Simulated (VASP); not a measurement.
Runs of VASP 6.6.1 on GaP. It takes space group P6_3mc (No. 186, hexagonal). Conventional cell: a = 3.842 Å, b = 3.842 Å, c = 6.333 Å, α = 90.00°, β = 90.00°, γ = 120.00°. Around Ga (site symmetry 3m) lie 4 P at 2.36 to 2.37 Å. P (site symmetry 3m) is surrounded by 4 Ga at 2.36 to 2.37 Å. Measurements of this composition are mostly on another form, of space group No. 216.

```tsv
task	level	potentials or basis	cell	cutoff (eV)	gap on the mesh (eV)	pressure (GPa)	relaxed volume (Å³/atom)	largest force (eV/Å)
relaxation of cell and atoms	LDA	VASP PAW LDA potentials, release 64 (Ga_d, P)	relaxed	600	1.29	0.0	(a)	0.01
relaxation of cell and atoms	PBE	VASP PAW PBE potentials, release 64 (Ga_d, P)	relaxed	600	1.29	0.0	20.85	0.01
relaxation of cell and atoms	PBEsol	VASP PAW PBE potentials, release 64 (Ga_d, P)	relaxed	600	1.29	0.0	20.08	-
band structure	PBEsol	VASP PAW PBE potentials, release 64 (Ga_d, P)	as given	520	1.28	-	-	-
band structure	LDA	VASP PAW LDA potentials, release 64 (Ga_d, P)	as given	520	(b)	-	-	-
```

Alike in all rows: no spin polarisation; k mesh 8 × 8 × 4; smearing fermi-dirac 0.05 eV.

Question: Fill in the values left out.

Answer: (a) 19.61; (b) 1.21.

Caveats: the PAW data sets were made with another functional, which shifts forces and pressure a little (some runs).

A k mesh can miss the band edges, and the runs leave out spin-orbit coupling on Ga.

Wall time of the runs with 4 atoms in the input: PBE cell relaxation, 3.1 min; LDA cell relaxation, 3.1 min; LDA band structure, 3.2 min; PBEsol band structure, 3.4 min; PBEsol cell relaxation, 5.2 min. They ran on one MPI rank of Intel Xeon Platinum 8375C (Ice Lake). Launch command: `mpirun -np 1 vasp_std > vasp.out`. This isn't a like-for-like benchmark. The hosts were shared, so the times are rough.
